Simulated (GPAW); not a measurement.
# YbO (Fm-3m) in GPAW: single point with PBE

Aim: the single point of YbO with PBE.

Program: GPAW 26.7.0. These are calculated values, not measurements. Logs are shortened: lines on timing, memory, paths and dates and some standing lists are left out, and cuts for length are marked. The log counts tension as positive stress, the text compression.

## Step 1: The crystal as given

The structure is cubic, space group Fm-3m (No. 225). Conventional cell: a = 4.860 Å, b = 4.860 Å, c = 4.860 Å, α = 90.00°, β = 90.00°, γ = 90.00°. Yb (site symmetry m-3m) has 6 O at 2.43 Å as nearest neighbours. O (site symmetry m-3m) is surrounded by 6 Yb at 2.43 Å.

## Step 2: Single point, PBE, collinear spin, ferromagnetic start

File run.py:

```python
from ase import Atoms
from ase.dft.bandgap import bandgap
from ase.io import write
from ase.units import GPa
from gpaw import GPAW, PW

atoms = Atoms(['Yb', 'O'],
              cell=[[0.0, 2.43, 2.43],
                    [2.43, 0.0, 2.43],
                    [2.43, 2.43, 0.0]],
              scaled_positions=[[0.0, 0.0, 0.0],
                                [0.5, 0.5, 0.5]],
              pbc=True)
atoms.set_initial_magnetic_moments([2.5, 0.0])

calc = GPAW(mode=PW(800),
            xc='PBE',
            kpts={'size': (9, 9, 9), 'gamma': True},
            occupations={'name': 'fermi-dirac', 'width': 0.05},
            nbands=29,
            convergence={'density': 1e-05, 'energy': 1e-05},
            maxiter=150,
            txt='gpaw.txt')
atoms.calc = calc
energy = atoms.get_potential_energy()
forces = atoms.get_forces()
stress = atoms.get_stress()
calc.write('gs.gpw')
write('result.traj', atoms)
print(f'Energy: {energy:.6f} eV')
print('Forces (eV/A):')
print(forces.round(4))
print('Stress (GPa):', (stress / GPa).round(3))
print('Moments:', calc.get_magnetic_moments().round(3))
print('Fermi level:', round(calc.get_fermi_level(), 4), 'eV')
print(f'Gap: {bandgap(calc)[0]:.4f} eV, direct: {bandgap(calc, direct=True)[0]:.4f} eV')
```

Potentials or basis: GPAW PAW data sets (gpaw-data 1.2.1), pw.

Launch:

```
OMP_NUM_THREADS=1 python run.py
```

gpaw.txt:

```text
__  _  _
 | _ |_)|_||  |
 |__||  | ||/\| - 26.7.0

Input parameters:
  mode=PW(ecut=800.0),
  convergence={'density': 1e-05, 'energy': 1e-05},
  kpts=MonkhorstPack(size=(9, 9, 9), gamma=True),
  maxiter=150,
  nbands=29,
  occupations=Occupations(name='fermi-dirac', width=0.05),
  xc=XC(name='PBE')

Diagonalizing LCAO Hamiltonian
Converting LCAO to pw mode

               O

       Yb

Atoms  # Å, Bohr magnetons
|   | symbol |        x |        y |        z |    initial magnetic moments |
|---|--------|----------|----------|----------|-----------------------------|
| 0 |     Yb | 0.000000 | 0.000000 | 0.000000 | ( 0.0000,  0.0000,  2.5000) |
| 1 |      O | 2.430000 | 2.430000 | 2.430000 | ( 0.0000,  0.0000,  0.0000) |

Unit cell  # Å
| periodic |        x |        y |        z |  lengths |    angles |
|----------|----------|----------|----------|----------|-----------|
|      yes | 0.000000 | 2.430000 | 2.430000 | 3.436539 | 60.000000 |
|      yes | 2.430000 | 0.000000 | 2.430000 | 3.436539 | 60.000000 |
|      yes | 2.430000 | 2.430000 | 0.000000 | 3.436539 | 60.000000 |

Number of symmetries: 48
Symmetry operations  # r_c * U_cc + t_c -> r_c
|    | kind |            matrix            |
|----|------|------------------------------|
|  0 |  σ   |  1, 0, 0,  1, 0,-1,  1,-1, 0 |
|  1 |  C2  |  1, 0, 0,  1,-1, 0,  1, 0,-1 |
|  2 |  E   |  1, 0, 0,  0, 1, 0,  0, 0, 1 |
|  3 |  σ   |  1, 0, 0,  0, 0, 1,  0, 1, 0 |
|  4 |  C4  |  1, 0,-1,  1, 0, 0,  1,-1, 0 |
|  5 |  S6  |  1, 0,-1,  1,-1, 0,  1, 0, 0 |
|  6 |  σ   |  1, 0,-1,  0, 1,-1,  0, 0,-1 |
|  7 |  C3  |  1, 0,-1,  0, 0,-1,  0, 1,-1 |
|  8 |  S6  |  1,-1, 0,  1, 0, 0,  1, 0,-1 |
|  9 |  C4  |  1,-1, 0,  1, 0,-1,  1, 0, 0 |
| 10 |  C3  |  1,-1, 0,  0,-1, 1,  0,-1, 0 |
| 11 |  σ   |  1,-1, 0,  0,-1, 0,  0,-1, 1 |
| 12 |  σ   |  0, 1, 0,  1, 0, 0,  0, 0, 1 |
| 13 |  C4  |  0, 1, 0,  0, 1,-1, -1, 1, 0 |
| 14 |  C3  |  0, 1, 0,  0, 0, 1,  1, 0, 0 |
| 15 |  S6  |  0, 1, 0, -1, 1, 0,  0, 1,-1 |
| 16 |  C2  |  0, 1,-1,  1, 0,-1,  0, 0,-1 |
| 17 |  σ   |  0, 1,-1,  0, 1, 0, -1, 1, 0 |
| 18 |  S4  |  0, 1,-1,  0, 0,-1,  1, 0,-1 |
| 19 |  C4  |  0, 1,-1, -1, 1, 0,  0, 1, 0 |
| 20 |  C3  |  0, 0, 1,  1, 0, 0,  0, 1, 0 |
| 21 |  σ   |  0, 0, 1,  0, 1, 0,  1, 0, 0 |
| 22 |  S6  |  0, 0, 1,  0,-1, 1, -1, 0, 1 |
| 23 |  C4  |  0, 0, 1, -1, 0, 1,  0,-1, 1 |
| 24 |  S4  |  0, 0,-1,  1, 0,-1,  0, 1,-1 |
| 25 |  C3  |  0, 0,-1,  0, 1,-1,  1, 0,-1 |
| 26 |  C2  |  0, 0,-1,  0,-1, 0, -1, 0, 0 |
| 27 |  S6  |  0, 0,-1, -1, 0, 0,  0,-1, 0 |
| 28 |  S4  |  0,-1, 1,  1,-1, 0,  0,-1, 0 |
| 29 |  C4  |  0,-1, 1,  0, 0, 1, -1, 0, 1 |
| 30 |  C2  |  0,-1, 1,  0,-1, 0,  1,-1, 0 |
| 31 |  σ   |  0,-1, 1, -1, 0, 1,  0, 0, 1 |
| 32 |  C3  |  0,-1, 0,  1,-1, 0,  0,-1, 1 |
| 33 |  S6  |  0,-1, 0,  0, 0,-1, -1, 0, 0 |
| 34 |  S4  |  0,-1, 0,  0,-1, 1,  1,-1, 0 |
| 35 |  C2  |  0,-1, 0, -1, 0, 0,  0, 0,-1 |
| 36 |  C2  | -1, 1, 0,  0, 1, 0,  0, 1,-1 |
[... 120 lines left out ...]
  Maximum mixing coefficient: 0.75
  Old densities: 10
  SVD Regularization: 0.005
  Good broyden scale: 1.0
  Trust region scale: 1.0
  Backstep threshold: 4.0
  History deletion threshold: 6.0
  Fourier metric: weight=20.0, sigma=0.015

occupation numbers:
  Fermi-Dirac:
    width: 0.0500  # eV

poisson solver:
  ecut: 6400.0  # eV

xc functional:
  name: PBE with 2 nearest neighbor stencil

convergence criteria:
- Maximum integral of absolute [dens]ity change: 1e-05 electrons / valence electron
- Maximum [total energy] change in last 3 cyles: 1e-05 eV / valence electron
- Maximum integral of absolute [eigenst]ate change: 4e-08 eV^2 / valence electron
maximum number of iterations: 150

SCF iterations
|iter     | |      energy | eigst |  dens |  magmom |
|---------|-|-------------|-------|-------|---------|
|iter:   1| |  -46.002523 | +0.37 |       |  +2.0885|
|iter:   2| |  -38.269124 | -1.79 | -0.64 |  +1.9840|
|iter:   3| |  -22.072840 | +0.25 | -0.68 |  +0.7833|
|iter:   4| |  -17.131802 | -0.08 | -0.50 |  +1.1740|
|iter:   5| |  -12.574500 | -0.99 | -0.94 |  +0.6836|
|iter:   6| |  -12.091912 | -1.48 | -1.24 |  +0.3424|
|iter:   7| |  -12.949266 | -1.41 | -1.70 |  +0.2931|
|iter:   8| |  -12.207031 | -1.92 | -1.33 |  +0.2195|
|iter:   9| |  -12.064185 | -2.00 | -1.59 |  +0.0582|
|iter:  10| |  -12.136666 | -3.04 | -2.02 |  -0.0380|
|iter:  11| |  -12.077661 | -3.35 | -1.71 |  +0.0051|
|iter:  12| |  -12.060522 | -3.95 | -1.93 |  +0.0406|
|iter:  13| |  -12.049794 | -3.37 | -2.08 |  +0.0273|
|iter:  14| |  -12.049644 | -4.60 | -2.82 |  +0.0125|
|iter:  15| |  -12.049724c| -6.34 | -2.66 |  +0.0003|
|iter:  16| |  -12.050059 | -4.52 | -2.72 |  -0.0035|
|iter:  17| |  -12.050077 | -6.75 | -3.30 |  +0.0003|
|iter:  18| |  -12.049978c| -6.38 | -3.45 |  +0.0003|
|iter:  19| |  -12.049964c| -7.61c| -4.16 |  -0.0001|
|iter:  20| |  -12.049959c| -7.71c| -4.87 |  -0.0001|
|iter:  21| |  -12.049963c| -9.33c| -4.86 |  -0.0000|
|iter:  22| |  -12.049964c| -8.50c| -5.38c|  +0.0000|

Converged in 22 steps
Energy contributions relative to reference atoms: (reference = -384626.124942)

Energy contributions:
  Kinetic:         -26.675914
  Coulomb:          24.348811
  Zero:              0.543752
  External:          0.000000
  Xc:              -10.260516
  Entropy:          -0.012196
  Spinorbit:         0.000000
  ----------------------------
  Free energy:     -12.056062
  Extrapolated:    -12.049964

dipole moment: (-22.360143, -22.360143, -22.360143)  # |e|*Ang

Total magnetic moment: (0.000000, 0.000000, 0.000004)

Local magnetic moments
|        x |        y |         z |
|----------|----------|-----------|
| 0.000000 | 0.000000 | -0.000013 |  # Yb   0
| 0.000000 | 0.000000 | -0.000001 |  # O    1

Fermi level: 11.032
Eigenvalues  # (at kpt = [0.000, 0.000, 0.000])
| band index |      eig [eV] | occ [0-1] |      eig [eV] | occ [0-1] |
|------------|---------------|-----------|---------------|-----------|
|          0 |       -40.507 |     1.000 |       -40.507 |     1.000 |
|        ... |               |           |               |           |
|          8 |        10.420 |     1.000 |        10.420 |     1.000 |
|          9 |        10.426 |     1.000 |        10.426 |     1.000 |
|         10 |        10.754 |     0.996 |        10.754 |     0.996 |
|         11 |        10.754 |     0.996 |        10.754 |     0.996 |
|         12 |        10.754 |     0.996 |        10.754 |     0.996 |
|         13 |        10.940 |     0.865 |        10.940 |     0.865 |
[... 8 lines left out ...]
|         22 |        33.862 |     0.000 |        33.862 |     0.000 |
|         23 |        33.862 |     0.000 |        33.862 |     0.000 |
|        ... |               |           |               |           |
|         28 |        36.666 |     0.000 |        36.666 |     0.000 |

No gap
No difference between direct/indirect transitions

Forces  # eV/Ang
|        x |        y |        z |
|----------|----------|----------|
|  0.00000 | -0.00000 | -0.00000 |  # Yb   0
| -0.00000 |  0.00000 |  0.00000 |  # O    1

Stress tensor  # eV/Ang^3
|         x |         y |         z |
|-----------|-----------|-----------|
|  0.011616 | -0.000000 | -0.000000 |
| -0.000000 |  0.011616 |  0.000000 |
| -0.000000 |  0.000000 |  0.011616 |

# Writing to gs.gpw (mode='')
```

It took 2.6 min on 1 thread of Arm Neoverse V1, shared host; peak memory 0.23 GiB.

What came out:

```yaml
Free_energy: -12.0561 eV
Pressure: -1.9 GPa
Band_gap_on_the_k_mesh: none (metal or under the smearing width)
Net_moment: 0.00 μB per cell
```

Caveat: one-centre terms of the f shell are cut off; spin-orbit coupling is left out, which moves the levels of the heavy elements; without U or exact exchange the f levels are misplaced, which can shift volumes.
